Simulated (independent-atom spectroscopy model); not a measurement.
Calculated thin-foil intensities (RBEB ionisation, xraylib yields and rates) for an ideal detector. Only a fixed set of main lines is modelled (Kα, Kβ; from Sc Lℓ, Lη, Lα, Lβ1-4,6,15, Lγ1-3; from Gd Mα and Mβ, which are rough), and Siegbahn partners within 80 eV are merged at their weighted mean. Lines under 0.5 % are left out. Conditions: 200 keV beam, spectrum up to 10 keV.

Q: Every element of the compound shows at least one peak. Which elements are present, and in what ratio?

| energy (keV) | relative intensity |
| --- | --- |
| 1.686 | 3.9 |
| 1.762 | 1.5 |
| 1.922 | 100.0 |
| 1.996 | 42.6 |
| 2.035 | 0.61 |
| 2.068 | 6.3 |
| 2.078 | 0.51 |
| 2.347 | 0.87 |
| 3.188 | 2.9 |
| 3.437 | 0.96 |
| 3.604 | 77.0 |
| 3.844 | 33.7 |
| 3.915 | 12.9 |
| 3.980 | 0.60 |
| 4.101 | 9.7 |
| 4.349 | 4.3 |
| 4.600 | 2.6 |

In this model the signal per atom, relative to the largest, is 0.974 for the peak at 1.922, 1.00 for the peak at 3.604.

A: Y₄Sb₃. Assignments: 1.686 Y Lℓ, 1.762 Y Lη, 1.922 Y Lα1,2, 1.996 Y Lβ1, 2.035 Y Lβ6, 2.068 Y Lβ3,4, 2.078 Y Lβ2,15, 2.347 Y Lγ2,3, 3.188 Sb Lℓ, 3.437 Sb Lη, 3.604 Sb Lα1,2, 3.844 Sb Lβ1, 3.915 Sb Lβ3,4, 3.980 Sb Lβ6, 4.101 Sb Lβ2,15, 4.349 Sb Lγ1, 4.600 Sb Lγ2,3. Intensity over signal per atom gives Y 100.0/0.974 ≈ 100, Sb 77.0/1.00 ≈ 77, in the ratio 4 : 3.
